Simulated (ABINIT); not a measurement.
# Cr (Im-3m) in ABINIT: further runs

Aim: see how the results for Cr move with the level of theory and the settings. Levels: PBEsol, LDA. Tasks: single point.

Program: ABINIT 10.8.3 (patched build). These are calculated values, not measurements. Logs are shortened: lines on timing, memory, paths and dates and some standing lists are left out, and cuts for length are marked. The log counts tension as positive stress, the text compression.

## 1. The structure

It takes space group Im-3m (No. 229, cubic). The conventional cell has a = 2.969 Å, b = 2.969 Å, c = 2.969 Å, α = 90.00°, β = 90.00°, γ = 90.00°. Cr (site symmetry m-3m) is surrounded by 8 Cr at 2.57 Å.

## 2. Single point, PBEsol, collinear spin, ferromagnetic start

run.abi reads:

```
# Pseudopotentials
pp_dirpath "./"
pseudos "Cr.GGA_PBE-JTH.xml"

# Structure
acell 3*1.0 Angstrom
rprim
    -1.4844496776     1.4844496776     1.4844496776
     1.4844496776    -1.4844496776     1.4844496776
     1.4844496776     1.4844496776    -1.4844496776
ntypat 1
znucl 24
natom 1
typat 1
xred
     0.0000000000     0.0000000000     0.0000000000

# Plane-wave basis
ecut 23.0
pawecutdg 45.0

# k points
kptopt 1
ngkpt 7 7 7
nshiftk 1
shiftk 0.0 0.0 0.0

# Exchange and correlation
ixc -116133

# Bands and occupations
nband 12
occopt 3
tsmear 0.05 eV

# Spin
nsppol 2
spinat
     0.0000000000     0.0000000000     3.0000000000

# SCF cycle
nstep 100
tolvrs 1.0e-9

# Output
iomode 3
prtwf 0
prteig 0
prtebands 0
enunit 1
prtden 1
prtvha 1
prtvclmb 1
prtpot 1
```

Potentials or basis: JTH PAW PBE v2.0.

On the command line:

```sh
$ abinit run.abi > log 2>&1
```

run.abo:

```text
.Version 10.8.3 of ABINIT
 Symmetries : space group Im -3 m (#229); Bravais cI (body-center cubic)
================================================================================
 Values of the parameters that define the memory need of the present run
     intxc =       0    ionmov =       0      iscf =      17    lmnmax =      18
     lnmax =       6     mgfft =      24  mpssoang =       3    mqgrid =    3001
     natom =       1  nloc_mem =       2    nspden =       2   nspinor =       1
    nsppol =       2      nsym =      48    n1xccc =       1    ntypat =       1
    occopt =       3   xclevel =       2
       mpw =         474          nfft =       13824          nkpt =          20
 PAW method is used; the additional fine FFT grid is defined by:
   mgfftf=        30    nfftf =     27000
================================================================================
================================================================================

--------------------------------------------------------------------------------
------------- Echo of variables that govern the present computation ------------
--------------------------------------------------------------------------------
 -outvars: echo values of preprocessed input variables --------
            acell      1.8897261259E+00  1.8897261259E+00  1.8897261259E+00 Bohr
              amu      5.19961000E+01
             ecut      2.30000000E+01 Hartree
           enunit           1
              ixc     -116133
         kptrlatt        7    0    0      0    7    0      0    0    7
          kptrlen      3.40112830E+01
            natom           1
            nband          12
            ngfft          24      24      24
          ngfftdg          30      30      30
             nkpt          20
           nspden           2
           nsppol           2
            nstep         100
             nsym          48
           ntypat           1
           occopt           3
        pawecutdg      4.50000000E+01 Hartree
         pawxcdev           0
        prtebands           0
           prteig           0
           prtpot           1
         prtvclmb           1
           prtvha           1
            prtwf           0
            rprim     -1.4844496776E+00  1.4844496776E+00  1.4844496776E+00
                       1.4844496776E+00 -1.4844496776E+00  1.4844496776E+00
                       1.4844496776E+00  1.4844496776E+00 -1.4844496776E+00
          spgroup         229
           spinat      0.0000000000E+00  0.0000000000E+00  3.0000000000E+00
           tolvrs      1.00000000E-09
           tsmear      1.83746611E-03 Hartree
            typat      1
           useylm           1
            znucl       24.00000

================================================================================

 chkinp: Checking input parameters for consistency.

================================================================================
== DATASET  1 ==================================================================

--- !DatasetInfo
iteration_state: {dtset: 1, }
dimensions: {natom: 1, nkpt: 20, mband: 12, nsppol: 2, nspinor: 1, nspden: 2, mpw: 474, }
cutoff_energies: {ecut:  23.0, pawecutdg:  45.0, }
electrons: {nelect:   1.40000000E+01, charge:   0.00000000E+00, occopt:   3.00000000E+00, tsmear:   1.83746611E-03, }
meta: {optdriver: 0, ionmov: 0, optcell: 0, iscf: 17, paral_kgb: 0, }
...

 Real(R)+Recip(G) space primitive vectors, cartesian coordinates (Bohr,Bohr^-1):
 R(1)= -2.8052033  2.8052033  2.8052033  G(1)=  0.0000000  0.1782402  0.1782402
 R(2)=  2.8052033 -2.8052033  2.8052033  G(2)=  0.1782402  0.0000000  0.1782402
 R(3)=  2.8052033  2.8052033 -2.8052033  G(3)=  0.1782402  0.1782402  0.0000000
 Unit cell volume ucvol=  8.8298440E+01 bohr^3
 Angles (23,13,12)=  1.09471221E+02  1.09471221E+02  1.09471221E+02 degrees

 Coarse grid specifications (used for wave-functions):

 getcut: wavevector=  0.0000  0.0000  0.0000  ngfft=  24  24  24
         ecut(hartree)=     23.000   => boxcut(ratio)=   2.28801

 getcut : COMMENT -
  Note that boxcut > 2.2 ; recall that boxcut=Gcut(box)/Gcut(sphere) = 2
  is sufficient for exact treatment of convolution.
  Such a large boxcut is a waste : you could raise ecut
  e.g. ecut=   30.101095 Hartrees makes boxcut=2

 Fine grid specifications (used for densities):

 getcut: wavevector=  0.0000  0.0000  0.0000  ngfft=  30  30  30
         ecut(hartree)=     45.000   => boxcut(ratio)=   2.04468

--- Pseudopotential description ------------------------------------------------
- pspini: atom type   1  psp file is ./Cr.GGA_PBE-JTH.xml
 Pseudopotential format is: paw10
 basis_size (lnmax)=  6 (lmn_size= 18), orbitals=   0   0   1   1   2   2
 Spheres core radius: rc_sph= 2.10817612
 Shapefunction is SIN type: shapef(r)=[sin(pi*r/rshp)/(pi*r/rshp)]**2
 Radius for shape functions =  1.80035846
 Compensation charge density is not taken into account in XC energy/potential

   3.78186631E+02                                ecore*ucvol(ha*bohr**3)
--------------------------------------------------------------------------------

================================================================================

--- !BeginCycle
iteration_state: {dtset: 1, }
solver: {iscf: 17, nstep: 100, nline: 4, wfoptalg: 10, }
tolerances: {tolvrs: 1.00E-09, }
...

     iter   Etot(hartree)      deltaE(h)  residm     nres2   difmagsph maxmagsph
 ETOT  1  -86.922128696965    -8.692E+01 5.868E+00 1.409E+02 5.852E-01 5.852E-01
 ETOT  2  -87.456661634886    -5.345E-01 6.379E-02 7.421E+01 5.370E-01 1.122E+00
 ETOT  3  -87.321799590842     1.349E-01 3.726E-02 9.989E+00 7.723E-01 3.499E-01
 ETOT  4  -87.342114033673    -2.031E-02 1.398E-02 7.497E+00 1.532E-01 1.966E-01
 ETOT  5  -87.341678682191     4.354E-04 9.279E-03 1.270E+00 8.907E-02 2.857E-01
 ETOT  6  -87.345347448659    -3.669E-03 8.010E-03 1.743E+00 1.314E-01 1.543E-01
 ETOT  7  -87.345212689709     1.348E-04 2.810E-03 1.205E-01 4.344E-02 1.108E-01
 ETOT  8  -87.344961027860     2.517E-04 5.854E-03 1.796E-01 5.922E-02 5.162E-02
 ETOT  9  -87.345112646170    -1.516E-04 2.451E-03 7.426E-02 1.395E-02 3.767E-02
 ETOT 10  -87.345159801339    -4.716E-05 2.014E-03 1.097E-02 1.649E-02 2.118E-02
 ETOT 11  -87.345145742693     1.406E-05 4.303E-03 7.898E-03 1.090E-03 2.009E-02
 ETOT 12  -87.345142771584     2.971E-06 2.621E-03 7.441E-04 8.217E-03 1.187E-02
 ETOT 13  -87.345144140800    -1.369E-06 3.258E-03 1.456E-04 3.075E-03 8.799E-03
 ETOT 14  -87.345144483453    -3.427E-07 1.401E-03 5.408E-05 5.291E-03 3.508E-03
 ETOT 15  -87.345144629215    -1.458E-07 1.346E-03 2.027E-05 2.711E-03 7.968E-04
 ETOT 16  -87.345144652703    -2.349E-08 4.215E-04 1.538E-05 7.900E-04 6.749E-06
 ETOT 17  -87.345144620329     3.237E-08 3.881E-04 4.921E-06 2.053E-04 1.985E-04
 ETOT 18  -87.345144613283     7.047E-09 1.308E-04 1.199E-06 7.118E-05 1.274E-04
 ETOT 19  -87.345144612594     6.890E-10 1.052E-04 1.071E-08 9.342E-05 3.394E-05
 ETOT 20  -87.345144613170    -5.762E-10 7.715E-05 2.027E-09 4.446E-05 1.052E-05
 ETOT 21  -87.345144613175    -4.704E-12 5.660E-05 2.566E-10 6.995E-06 3.529E-06

 At SCF step   21       nres2   =  2.57E-10 < tolvrs=  1.00E-09 =>converged.

 Cartesian components of stress tensor (hartree/bohr^3)
  sigma(1 1)=  1.08647995E-03  sigma(3 2)=  0.00000000E+00
  sigma(2 2)=  1.08647995E-03  sigma(3 1)=  0.00000000E+00
  sigma(3 3)=  1.08647995E-03  sigma(2 1)=  0.00000000E+00

--- !ResultsGS
iteration_state: {dtset: 1, }
comment   : Summary of ground state results
lattice_vectors:
- [ -2.8052033,   2.8052033,   2.8052033, ]
- [  2.8052033,  -2.8052033,   2.8052033, ]
- [  2.8052033,   2.8052033,  -2.8052033, ]
lattice_lengths: [   4.85875,    4.85875,    4.85875, ]
lattice_angles: [109.471, 109.471, 109.471, ] # degrees, (23, 13, 12)
lattice_volume:   8.8298440E+01
convergence: {deltae: -4.704E-12, res2:  2.566E-10, residm:  5.660E-05, diffor: null, }
etotal    :  -8.73451446E+01
entropy   :   0.00000000E+00
fermie    :   3.31682223E-01
cartesian_stress_tensor: # hartree/bohr^3
- [  1.08647995E-03,   0.00000000E+00,   0.00000000E+00, ]
- [  0.00000000E+00,   1.08647995E-03,   0.00000000E+00, ]
- [  0.00000000E+00,   0.00000000E+00,   1.08647995E-03, ]
pressure_GPa:  -3.1965E+01
xred      :
- [  0.0000E+00,   0.0000E+00,   0.0000E+00, Cr]
cartesian_forces: # hartree/bohr
- [ -0.00000000E+00,  -0.00000000E+00,  -0.00000000E+00, ]
force_length_stats: {min:   0.00000000E+00, max:   0.00000000E+00, mean:   0.00000000E+00, }
...

 Integrated electronic and magnetization densities in atomic spheres:
 ------------------------------------------------------------------------------------------------------------
 Radius=ratsph(iatom), smearing ratsm=  0.0000. Diff(up-dn)=approximate z local magnetic moment.
    Atom    Radius    up_density   dn_density  Total(up+dn)  Diff(up-dn)
    1 Cr   2.10818     6.030981     6.030977     12.061958     0.000004
 ------------------------------------------------------------------------------------------------------------
  Sum:                 6.030981     6.030977     12.061958     0.000004
 Total magnetization (from the atomic spheres):                0.000004
 Total magnetization (exact up - dn):                          0.000004

================================================================================

 ----iterations are completed or convergence reached----

 Mean square residual over all n,k,spin=   32.036E-08; max=  56.599E-06
 reduced coordinates (array xred) for    1 atoms
       0.000000000000      0.000000000000      0.000000000000
 rms dE/dt=  0.0000E+00; max dE/dt=  0.0000E+00; dE/dt below (all hartree)
    1       0.000000000000      0.000000000000      0.000000000000

 cartesian coordinates (angstrom) at end:
    1      0.00000000000000     0.00000000000000     0.00000000000000

 cartesian forces (hartree/bohr) at end:
    1     -0.00000000000000    -0.00000000000000    -0.00000000000000
 frms,max,avg= 0.0000000E+00 0.0000000E+00   0.000E+00  0.000E+00  0.000E+00 h/b

 cartesian forces (eV/Angstrom) at end:
    1     -0.00000000000000    -0.00000000000000    -0.00000000000000
 frms,max,avg= 0.0000000E+00 0.0000000E+00   0.000E+00  0.000E+00  0.000E+00 e/A
 length scales=  1.889726125908  1.889726125908  1.889726125908 bohr
              =  1.000000000000  1.000000000000  1.000000000000 angstroms
 Fermi (or HOMO) energy (eV) =   9.02553   Average Vxc (eV)= -12.68054
 Eigenvalues (   eV  ) for nkpt=  20  k points, SPIN UP:
 kpt#   1, nband= 12, wtk=  0.00292, kpt=  0.0000  0.0000  0.0000 (reduced coord)
 -62.68180  -33.71338  -33.71338  -33.71338    1.34689    8.21077    8.21077    8.21077
   9.94055    9.94055   30.44541   30.44541
 prteigrs : prtvol=0 or 1, do not print more k-points.

 Eigenvalues (   eV  ) for nkpt=  20  k points, SPIN DOWN:
 kpt#   1, nband= 12, wtk=  0.00292, kpt=  0.0000  0.0000  0.0000 (reduced coord)
 -62.68180  -33.71338  -33.71338  -33.71338    1.34689    8.21078    8.21078    8.21078
   9.94055    9.94055   30.44541   30.44541
 prteigrs : prtvol=0 or 1, do not print more k-points.

--- !EnergyTerms
iteration_state     : {dtset: 1, }
comment             : Components of total free energy in Hartree
kinetic             :  1.50683107579751E+01
hartree             :  1.74273413211440E+01
xc                  : -4.64795178106403E+00
Ewald energy        : -6.35684538755965E+01
psp_core            :  4.28304996089374E+00
local_psp           : -5.05342456584105E+01
PAW spherical_terms : -5.37270077543850E+00
internal            : -8.73446500504967E+01
'-kT*entropy'       : -4.93409439389668E-04
total_energy        : -8.73451434599361E+01
total_energy_eV     : -2.37678243539894E+03
...

--- !EnergyTermsDC
iteration_state     : {dtset: 1, }
comment             : '"Double-counting" decomposition of free energy'
band_energy         : -1.05968641491467E+01
Ewald energy        : -6.35684538755965E+01
psp_core            :  4.28304996089374E+00
xc_dc               : -1.59992592274005E+01
PAW spherical_terms : -1.46312391248535E+00
internal            : -8.73446512037353E+01
'-kT*entropy'       : -4.93409439389668E-04
total_energy_dc     : -8.73451446131747E+01
total_energy_dc_eV  : -2.37678246678016E+03
...

--- !EnergyTermsWithPAWCore
iteration_state     : {dtset: 1, }
comment             : 'Components of total free energy, including PAW core contributions'
Total energy        : -1.04981805478229E+03
Total energy DC     : -1.04981805593553E+03
Total energy (eV)   : -2.85670045766852E+04
Total energy DC (eV): -2.85670046080665E+04
...

 Cartesian components of stress tensor (hartree/bohr^3)
  sigma(1 1)=  1.08647995E-03  sigma(3 2)=  0.00000000E+00
  sigma(2 2)=  1.08647995E-03  sigma(3 1)=  0.00000000E+00
  sigma(3 3)=  1.08647995E-03  sigma(2 1)=  0.00000000E+00

-Cartesian components of stress tensor (GPa)         [Pressure= -3.1965E+01 GPa]
- sigma(1 1)=  3.19653439E+01  sigma(3 2)=  0.00000000E+00
- sigma(2 2)=  3.19653439E+01  sigma(3 1)=  0.00000000E+00
- sigma(3 3)=  3.19653439E+01  sigma(2 1)=  0.00000000E+00

== END DATASET(S) ==============================================================
================================================================================

 -outvars: echo values of variables after computation  --------
            acell      1.8897261259E+00  1.8897261259E+00  1.8897261259E+00 Bohr
           etotal     -8.7345144613E+01
            fcart     -0.0000000000E+00 -0.0000000000E+00 -0.0000000000E+00
            rprim     -1.4844496776E+00  1.4844496776E+00  1.4844496776E+00
                       1.4844496776E+00 -1.4844496776E+00  1.4844496776E+00
                       1.4844496776E+00  1.4844496776E+00 -1.4844496776E+00
           strten      1.0864799548E-03  1.0864799548E-03  1.0864799548E-03
                       0.0000000000E+00  0.0000000000E+00  0.0000000000E+00
 Calculation completed.
```

It took 26 s on 1 thread of Arm Neoverse V1, shared host; peak memory 0.11 GiB.

Results:

```yaml
Free_energy: -2376.7825 eV
Pressure: -32.0 GPa
Band_gap_on_the_k_mesh: none (metal or under the smearing width)
Net_moment: 0.00 μB per cell
Valence_electrons_inside_the_program's_atomic_spheres: Cr 12.06 (radii [1.1156] Å)
```

Caveat: the k mesh is coarse (spacing up to 0.43 Å⁻¹), so the values aren't converged; the starting moments collapsed, and a magnetic state may lie lower; the pressure on the cell as given is tens of GPa; the PAW data sets were made with another functional, which shifts forces and pressure a little.

## 3. Single point, LDA, collinear spin, ferromagnetic start

run.abi reads:

```
# Pseudopotentials
pp_dirpath "./"
pseudos "Cr.LDA_PW-JTH.xml"

# Structure
acell 3*1.0
rprim
    -2.8052033365     2.8052033365     2.8052033365
     2.8052033365    -2.8052033365     2.8052033365
     2.8052033365     2.8052033365    -2.8052033365
ntypat 1
znucl 24
natom 1
typat 1
xred
     0.0000000000     0.0000000000     0.0000000000

# Plane-wave basis
ecut 23.0
pawecutdg 45.0

# k points
kptopt 1
ngkpt 7 7 7
nshiftk 1
shiftk 0.0 0.0 0.0

# Exchange and correlation
ixc 7

# Bands and occupations
nband 12
occopt 3
tsmear 0.00183747

# Spin
nsppol 2
spinat
     0.0000000000     0.0000000000     3.0000000000

# SCF cycle
nstep 100
tolvrs 1.0e-9

# Output
iomode 3
prtwf 0
prtden 0
prteig 0
prtebands 0
enunit 2
```

Potentials or basis: JTH PAW LDA v2.0.

On the command line:

```sh
$ abinit run.abi > log 2>&1
```

It took 12 s on 1 thread of Arm Neoverse V1, shared host; peak memory 0.11 GiB.

The run converged. Its results:

- Free energy: -2381.3206 eV
- Pressure: -35.9 GPa
- Band gap on the k mesh: none (metal or under the smearing width)
- Net moment: 0.00 μB per cell
- Valence electrons inside the program's atomic spheres: Cr 12.08 (radii [1.1156] Å)

Levels at points of the mesh, in eV from the Fermi level:
Spin up:
```tsv
k point	band 3	band 4	band 5	band 6	band 7	band 8	band 9	band 10	band 11	band 12
(0.00, 0.00, 0.00)	-42.54	-42.54	-7.54	-0.81	-0.81	-0.81	0.88	0.88	21.49	21.49
```
Spin down:
| k point | band 4 | band 5 | band 6 | band 7 | band 8 | band 9 | band 10 | band 11 |
| --- | --- | --- | --- | --- | --- | --- | --- | --- |
| (0.00, 0.00, 0.00) | -42.54 | -7.54 | -0.81 | -0.81 | -0.81 | 0.88 | 0.88 | 21.49 |

Caveat: the k mesh is coarse (spacing up to 0.43 Å⁻¹), so the values aren't converged; the starting moments collapsed, and a magnetic state may lie lower; the pressure on the cell as given is tens of GPa.
